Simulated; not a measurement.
# KNiF3 (Pm-3m): reference runs

Aim: a first look at KNiF3 with PBE, on the cell as given and on a disturbed one, then over a range of volumes.

Everything below comes from runs of the program. Logs are shortened: lines on timing, memory, paths and dates and some standing lists are left out, and cuts for length are marked.

### Step 1. The crystal as given

The structure is cubic, space group Pm-3m (No. 221). The conventional cell has a = 4.000 Å, b = 4.000 Å, c = 4.000 Å, α = 90.00°, β = 90.00°, γ = 90.00°. Ni (site symmetry m-3m) is surrounded by 6 F at 2.00 Å. Around K (site symmetry m-3m) lie 12 F at 2.83 Å. Around F (site symmetry 4/mmm) lie 2 Ni at 2.00 Å.

### Step 2. Single point, PBE, collinear spin, ferromagnetic start

input.yaml

```yaml
crystal:
  lattice:
    - [4.0, 0.0, 0.0]
    - [0.0, 4.0, 0.0]
    - [0.0, 0.0, 4.0]
  atoms:
    - { symbol: Ni, position: [0.5, 0.5, 0.5], spin: 1.0 }
    - { symbol: K, position: [0.0, 0.0, 0.0] }
    - { symbol: F, position: [0.5, 0.0, 0.5] }
    - { symbol: F, position: [0.0, 0.5, 0.5] }
    - { symbol: F, position: [0.5, 0.5, 0.0] }
hamiltonian:
  xc: pbe
  pseudopotentials: { kind: paw }
magnetization:
  spin_polarized: true
kpoints:
  mp_grid: { grid: [7, 7, 7] }
scf:
  occupations: { method: fermi_dirac, width: 0.05 }
output:
  forces: true
  stress: true
  eigenvalues: true
```

Potentials or basis: built-in PAW.

Launch:

```bash
$ dft run input.yaml --threads 2 --pin off --max-ram 5120MiB --backend cpu --events-out ev --progress --plain --runs-dir out
```

Standard output:

```text
Warning: RAYON_NUM_THREADS=2 ignored (pool sized by the plan → 2); use --threads N
Engine: dft, x86_64-unknown-linux-gnu
Pseudopotentials: kind: paw
Pseudopotential: Ni, paw, valence charge 18, recommended cutoff 420 eV (normal), Ni.paw
Pseudopotential: K, paw, valence charge 9, recommended cutoff 420 eV (normal), K.paw
Pseudopotential: F, paw, valence charge 7, recommended cutoff 420 eV (normal), F.paw
Functional definition: PBE
  parameter kappa = 0.804
  parameter beta = 0.06672455060314922
  exchange = pbe_x(kappa = kappa, mu = beta*pi^2/3)
  correlation = pbe_c(beta = beta)
Crystal: 5 atoms, lattice volume = 64.000 Å³
Basis set: ecut = 420 eV, 1237 PW (Γ), exchange–correlation on 54×54×54 points (8 copies of the dense FFT grid, shifted against one another)
Bands: 30, of which v1, the nominal top of the filled ones, is band 24 counted from 1 (23 counted from 0)
Symmetry: 48 space group operations
Space group: Pm-3m (ITA 221), of the structure as read, at distance tolerance 4.0e-5 Å
Magnetic group: BNS 221.92 (UNI 1594), of the structure as read, at distance tolerance 4.0e-5 Å
k-points: 20 of 343
Non-local potential: Ni, projectors of the file, l = 0: 3, l = 1: 2, l = 2: 3, l = 3: 1
Non-local potential: K, projectors of the file, l = 0: 3, l = 1: 2, l = 2: 2
Non-local potential: F, projectors of the file, l = 0: 2, l = 1: 2, l = 2: 1
PAW form: soft (Blöchl's): semilocal exchange-correlation on the pseudo side does not see the compensation charge
PAW one-centre angular grid: Ni, 590 points (default); XC on 64 Gauss nodes
PAW one-centre angular grid: K, 110 points (default); XC on 64 Gauss nodes
PAW one-centre angular grid: F, 110 points (default); XC on 64 Gauss nodes
Initial density: superposition of atomic densities (chi_scale 0.1, normalization cell, long waves kept (reshape's long-wave potential 0.00 eV rms))
Starting moments: Σ|m| = 1 μB on 1 of 5 sites
Initial wavefunctions: pseudopotential atomic-orbital guess
Functional: x = pbe(κ = 0.804, μ = 0.2195149727645171), c = pbe(β = 0.06672455060314922)
SCF iter   1: F=—  HF=-9812.832862 eV  |F-HF|=—  |Δ(HF+E_count)|=         —  Δρ=2.41e-1 (↑1.52e-1 ↓2.41e-1)  dr2=7.18e1  dr2_m=1.81e0  M=0.057 μB ∫|m|=0.058 μB  β_m=0.30  ethr=3.10e-3  ⟨swp⟩=6.8  Hψ=5341  notcnv=0
[... 19 lines left out ...]
SCF iter  14: F=—  HF=-9805.054988 eV  |F-HF|=—  |Δ(HF+E_count)|=   4.31e-2  Δρ=4.65e-4 (↑4.65e-4 ↓4.64e-4)  dr2=2.74e-4  dr2_m=1.13e-5  M=2.000 μB ∫|m|=2.033 μB  β_m=0.66  ethr=2.21e-8  ⟨swp⟩=5.0  Hψ=4671  notcnv=0  defer=48
SCF iter  15: F=—  HF=-9805.054897 eV  |F-HF|=—  |Δ(HF+E_count)|=   9.14e-5  Δρ=1.05e-4 (↑1.05e-4 ↓7.30e-5)  dr2=1.21e-5  dr2_m=1.63e-6  M=2.000 μB ∫|m|=2.033 μB  β_m=0.77  ethr=2.21e-8  ⟨swp⟩=2.0  Hψ=2245  notcnv=0  defer=48
SCF iter  16: F=—  HF=-9805.054896 eV  |F-HF|=—  |Δ(HF+E_count)|=   4.77e-7  Δρ=4.55e-5 (↑3.94e-5 ↓4.55e-5)  dr2=1.83e-6  dr2_m=4.71e-8  M=2.000 μB ∫|m|=2.033 μB  β_m=0.89  ethr=2.21e-8  ⟨swp⟩=2.0  Hψ=1718  notcnv=0  defer=48
SCF iter  17: F=—  HF=-9805.054897 eV  |F-HF|=—  |Δ(HF+E_count)|=   8.52e-7  Δρ=3.48e-6 (↑3.30e-6 ↓3.48e-6)  dr2=3.08e-8  dr2_m=6.58e-10  M=2.000 μB ∫|m|=2.033 μB  β_m=0.87  ethr=3.80e-9  ⟨swp⟩=2.0  Hψ=1743  notcnv=0  defer=48
SCF iter  18: F=-9805.054897 eV  HF=-9805.054897 eV  |F-HF|=3.58e-9  |Δ(HF+E_count)|=   2.03e-8  Δρ=1.64e-6 (↑1.47e-6 ↓1.64e-6)  dr2=6.20e-9  dr2_m=9.06e-11  M=2.000 μB ∫|m|=2.033 μB  ethr=6.42e-11  ⟨swp⟩=8.0  Hψ=5046  notcnv=0
SCF 1 converged in 18 iterations: F = -9805.054897 eV  dr2 = 6.20e-9
at 1 of the mixer's solves, the last at iteration 8, it left a direction of its history that read negative out of its fit and stepped the other way along it
SCF converged after 18 iterations
Magnetization: 1.9999 μB (25.0000 up, 23.0000 down)
Absolute magnetization: 2.0315 μB (∫|ρ↑−ρ↓|, with the PAW one-centre terms)
Spin contamination: 0.0015 ħ² per cell (⟨S²⟩ above its minimum at these occupations)
Per-site moments (μB) at R_I (Å): [(1.6828262354331245, 0.8250000000000001), (-0.0008084085243191233, 1.1667261889578036), (0.08139008608312073, 0.8250000000000001), (0.08139008608312098, 0.8250000000000001), (0.08139008608312114, 0.8250000000000001)]
Free energy (F): -9805.054897 eV
Harris-Foulkes:  -9805.054897 eV  (|F-HF|=3.58e-9)
Internal energy: -9805.054855 eV  (E = F + TS)
E sigma→0 (E₀):  -9805.054876 eV
Entropy (-TS):   -0.000042 eV (-0.008 meV/atom)
Fermi energy:    6.946660 eV
--- Per-component energies (eV) ---
  E_band       = -623.605191
  E_kinetic    = 1150.081237
  E_local      = -7157.884190  (includes V_loc(G=0)·N_el)
  E_nonlocal   = 878.181171
  E_hartree    = 2920.838616
  E_xc         = -457.281510
  E_vxc        = -578.231063  (∫ρ·V_xc dr)
  E_paw        = -3017.107904  (= ΣΔE_a)
  E_vpaw       = -757.435412  (= ΣTr[D̂ρ^β])
  E_aug_tail   = 0.006802  (compensation charges beyond the density's cutoff)
  E_ewald      = -4121.889077
  E_smearing   = -0.000042  (= −TS)
  E_closure    = -0.000000  (closes the sum)
  Σ components = -9805.054897   (vs F -9805.054897, Δ=0.00e0)
--- Forces (eV/Å), atoms counted from 1 ---
  atom   1  Ni     0.00000000    -0.00000000    -0.00000000
  atom   2  K     -0.00000000     0.00000000     0.00000000
  atom   3  F     -0.00000000    -0.00000000     0.00000000
  atom   4  F      0.00000000     0.00000000     0.00000000
  atom   5  F     -0.00000000    -0.00000000     0.00000000
  max |Σ_I F_I| component: 1.44e-28 eV/Å
--- Stress (GPa, compression-positive) ---
        5.062082       0.000000      -0.000000
        0.000000       5.062082       0.000000
        0.000000       0.000000       5.062082
  P = ⅓ Tr σ = 5.0621 GPa (50.621 kbar)
--- Band table (eV; the first three rows and the last of 40) ---
  k-point 0 ↑: bands = ["-97.6889", "-58.0705", "-58.0705", "-58.0705", "-21.7019", "-16.5285", "-15.9114", "-15.9114", "-5.1919", "-5.1919", "-5.1919", "1.0469", "1.0469", "1.0469", "3.0894", "3.0894", "3.0894", "3.2921", "3.2921", "3.2921", "4.0269", "4.0269", "4.6098", "4.6098", "4.6098", "10.3294", "14.0688", "14.0688", "16.1117", "16.5004"]
  k-point 1 ↑: bands = ["-97.6889", "-58.0706", "-58.0705", "-58.0705", "-21.6966", "-16.5046", "-15.9303", "-15.9100", "-5.1902", "-5.1820", "-5.1820", "0.8162", "1.0648", "1.0648", "2.9419", "2.9572", "2.9572", "3.0452", "3.2273", "3.2273", "4.0272", "4.4604", "4.6119", "4.7788", "4.7788", "10.7068", "14.2405", "14.2692", "16.2268", "16.5192"]
  k-point 2 ↑: bands = ["-97.6889", "-58.0708", "-58.0705", "-58.0705", "-21.6847", "-16.4458", "-15.9777", "-15.9067", "-5.1861", "-5.1595", "-5.1595", "0.3571", "1.1125", "1.1125", "2.5434", "2.6602", "2.6602", "2.9496", "3.1590", "3.1590", "4.0279", "4.6168", "4.9966", "5.0773", "5.0773", "11.6966", "14.5592", "14.6431", "16.5555", "16.5555"]
  k-point 19 ↓: bands = ["-95.4675", "-55.9040", "-55.9040", "-55.9040", "-21.6439", "-15.9096", "-15.8726", "-15.8726", "-5.3585", "-5.3585", "-5.3382", "-0.4674", "1.4112", "1.4112", "1.7247", "1.7837", "1.7837", "3.7076", "3.7076", "3.7409", "6.4349", "6.4405", "6.4405", "9.1372", "9.1372", "14.2167", "14.4031", "14.4031", "17.5675", "17.5676"]
```

Run time: 8 s. Hardware: 2 threads of Intel Xeon at 2.70GHz, shared host; peak memory 0.4 GiB.

Results:

| Item | Value |
| --- | --- |
| Free energy | -9805.0549 eV |
| Pressure | 5.1 GPa |
| Band gap on the k mesh | 0.81 eV, indirect (least direct gap 1.12 eV) |
| Net moment | 2.00 μB per cell |
| Absolute moment | 2.03 μB per cell |
| Site moments | Ni +1.68; K -0.00; F +0.08 μB |

Caveat: odd divisions of the mesh miss points on the zone boundary, where band edges often lie, so the gap on the mesh can be too wide; the pressure holds a Pulay correction of +0.6 GPa for the finite cutoff; a cell with one magnetic atom can't hold antiferromagnetic order, which such compounds often take.

### Step 3. Single point, PBE, collinear spin, ferromagnetic start (atoms moved at random, drawn with an rms of 0.05 Å)

input.yaml

```yaml
crystal:
  lattice:
    - [4.0, 0.0, 0.0]
    - [0.0, 4.0, 0.0]
    - [0.0, 0.0, 4.0]
  atoms:
    - { symbol: Ni, position: [0.503377, 0.494932, 0.501524], spin: 1.0 }
    - { symbol: K, position: [-0.012531, 0.002362, 0.007961] }
    - { symbol: F, position: [0.506558, -0.011664, 0.495466] }
    - { symbol: F, position: [0.000205, 0.49637, 0.496625] }
    - { symbol: F, position: [0.514314, 0.502589, -0.001216] }
hamiltonian:
  xc: pbe
  pseudopotentials: { kind: paw }
magnetization:
  spin_polarized: true
kpoints:
  mp_grid: { grid: [7, 7, 7] }
scf:
  occupations: { method: fermi_dirac, width: 0.05 }
output:
  forces: true
  stress: true
  eigenvalues: true
  write_density: true
  write_potential: true
  elf: true
  volumetric_format: npy
```

Potentials or basis: built-in PAW.

Launch:

```bash
$ dft run input.yaml --threads 2 --pin off --max-ram 5120MiB --backend cpu --events-out ev --progress --plain --runs-dir out
```

Wall time 2 min (2 threads of Intel Xeon at 2.70GHz, shared host); peak memory 0.81 GiB.

The run converged. Its results:

- Free energy: -9805.0353 eV
- Pressure: 5.2 GPa
- Largest force: 0.370 eV/Å
- Band gap on the k mesh: 0.81 eV, indirect (least direct gap 1.12 eV)
- Net moment: 2.00 μB per cell
- Absolute moment: 2.03 μB per cell
- Site moments: Ni +1.68; K -0.00; F +0.08 μB

Forces in eV/Å, atoms in the order of the input:
```
Ni  -0.159 -0.174 -0.060
K    0.170 -0.052 -0.083
F   -0.091  0.356  0.048
F    0.218 -0.046  0.039
F   -0.139 -0.085  0.056
```

Stress tensor (GPa, compression positive):
```
 5.21 -0.02 -0.05
-0.02  5.29  0.02
-0.05  0.02  5.18
```

Levels at points of the mesh, in eV from the valence-band top:
Spin up:
```tsv
k point	band 22	band 23	band 24	band 25	band 26	band 27	band 28	band 29
(0.00, 0.00, 0.00)	-2.47	-1.90	-1.90	-1.89	3.81	7.57	7.58	9.60
```
Spin down:
| k point | band 19 | band 20 | band 21 | band 22 | band 23 | band 24 | band 25 | band 26 | band 27 | band 28 |
| --- | --- | --- | --- | --- | --- | --- | --- | --- | --- | --- |
| (0.00, 0.00, 0.00) | -3.08 | -3.08 | -0.90 | -0.90 | -0.90 | 0.81 | 0.81 | 4.00 | 7.58 | 7.59 |

Caveat: odd divisions of the mesh miss points on the zone boundary, where band edges often lie, so the gap on the mesh can be too wide; the pressure holds a Pulay correction of +0.6 GPa for the finite cutoff; a cell with one magnetic atom can't hold antiferromagnetic order, which such compounds often take.

[end of part 1 of 2]
